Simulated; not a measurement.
A crystal relaxed with r2SCAN has space group P4/nmm:1 (No. 129) and a = 3.867 Å, c = 6.873 Å.

```
atom  site       x       y       z
  Ca    2c  0.5000  0.0000  0.1932
  Xx    2c  0.5000  0.0000  0.6466
   F    2a  0.0000  0.0000  0.0000
```

r2SCAN gives an indirect gap of 6.28 eV, from M–Γ (0.77 of the way from M) to Γ; the least direct gap is 6.29 eV at Γ. Least and direct gap differ so little that the kind isn't settled. HSE06 gives an indirect gap of 7.29 eV, from M–Γ (0.77 of the way from M) to Γ; the least direct gap is 7.30 eV at Γ. Least and direct gap differ so little that the kind isn't settled. PBE gives an indirect gap of 5.67 eV, from M–Γ (0.80 of the way from M) to Γ; the least direct gap is 5.68 eV at Γ. Least and direct gap differ so little that the kind isn't settled. Meshes: r2SCAN 6×6×4, HSE06 4×4×2, PBE 6×6×4. r2SCAN's ε∞ is 2.9 along x and y, 2.8 along z.

Q: Which element is Xx?
A. I
B. H
C. Br
D. Cl

A: D. Xx is Cl: CaClF (started from an entry of an open crystallographic database). Ca has 4 F at 2.35 Å and 5 Cl at 2.95–3.12 Å; Cl has 5 Ca at 2.95–3.12 Å and 4 F at 3.10 Å; F has 4 Ca at 2.35 Å and 4 Cl at 3.10 Å.

No spin polarisation and no zero-point or thermal motion.

Where an edge lies off the special points, it is a point of the mesh or the k point where a search put PBE's edge or least direct gap, reused for the other functionals, whose own edges may lie a little apart; PBE's own value is read along its path and can be a few hundredths of an eV high.

The meshes of the hybrids are coarse, so their gaps aren't converged to the digits shown.

For a response run the program warns that the ground state's bands aren't all converged, so ε∞ carries an extra error.

Cost: 8 timed runs behind this (inputs of 6 atoms) took 2.1 to 21 s of wall time each (median 15 s), on 2 threads of AMD EPYC 7R13 (Zen 3), plus one NVIDIA H100 GPU for 3 of the runs. Among them: PBE band structure, 3.7 s on 2 threads; r2SCAN single point, 5.9 s on 2 threads; PBE relaxation, 15 s on 2 threads; HSE06 single point, 16 s on one NVIDIA H100 GPU, with 2 threads; r2SCAN relaxation, 21 s on 2 threads. The times give a sense of scale, and aren't a controlled comparison. The hosts were shared with other jobs. The program was a development build.
